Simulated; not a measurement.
Ti₅Ge₃ under uniaxial strain: field gradients at the nuclei

Cell: a COD entry whose atoms were relaxed with PBE, the cell held.

```xyz
16
Lattice="7.5370 0.0000 0.0000 -3.7685 6.5272 0.0000 0.0000 0.0000 5.2230" Properties=species:S:1:pos:R:3 pbc="T T T"
Ti    0.0000    4.3515    0.0000
Ti    3.7685    2.1757    2.6115
Ti    3.7685    2.1757    0.0000
Ti    0.0000    4.3515    2.6115
Ti    1.8831    0.0000    1.3057
Ti    0.9416    1.6308    3.9173
Ti   -0.9416    1.6308    1.3057
Ti    5.6539    0.0000    3.9173
Ti    2.8269    4.8964    1.3057
Ti   -2.8269    4.8964    3.9173
Ge    4.5987    0.0000    1.3057
Ge    2.2994    3.9826    3.9173
Ge   -2.2994    3.9826    1.3057
Ge    2.9383    0.0000    3.9173
Ge    1.4691    2.5446    1.3057
Ge   -1.4691    2.5446    3.9173
```

Atom numbers follow the list; atoms alike are taken as one site, whose name carries the number of the first.

Computed with an electronic-structure code: DFT, PBE, plane waves and PAW, scalar-relativistic, 420 eV cutoff, Γ-centred 6×6×7 k-points, Fermi–Dirac smearing 0.05 eV.

The cell is stretched along z (the third Cartesian axis of the run's cell), x and y held, and the ions relax again each time.

| strain along z (%) | Ti1: V along z (10²¹ V/m²) | Ti5: V along z (10²¹ V/m²) | Ge: V along z (10²¹ V/m²) |
| --- | --- | --- | --- |
| -3 | ? | ? | ? |
| -2 | -1.37 | 1.04 | 7.20 |
| -1 | -1.58 | 1.41 | 7.55 |
| 0 | -1.73 | 1.77 | 7.87 |
| +1 | -1.85 | 2.12 | 8.20 |
| +2 | -1.92 | 2.45 | 8.51 |
| +3 | -1.98 | 2.78 | 8.82 |

Problem. Estimate the row at -3 % from the others.

Solution. Ti1: -1.12; Ti5: 0.67; Ge: 6.86. Worked for Ti1: a straight line through the other 6 rows has a slope of -0.121 × 10²¹ V/m² per per cent of strain and gives -1.31 at -3 %, against -1.12 from the run; over all rows the step per per cent runs from -0.25 at the compressed end to -0.055 at the stretched end, so the response isn't a straight line. Worked for Ti5: a straight line through the other 6 rows has a slope of 0.348 × 10²¹ V/m² per per cent of strain and gives 0.71 at -3 %, against 0.67 from the run, so the response is nearly linear here.

With no gap above 0.1 eV, as in a metal, the gradients converge slowly in k; expect changes of a tenth or more on a denser mesh.

Time and hardware: 7 timed runs behind this (inputs of 16 atoms) needed 32 to 67 s of wall time each (median 46 s), on 4 threads of Intel Xeon Platinum 8375C (Ice Lake). Launch command: `dft run input.yaml --threads 4 --pin off --max-ram 8192MiB --backend cpu --events-out ev --progress --plain --runs-dir out`. The hosts were shared with other jobs. The program was a development build.
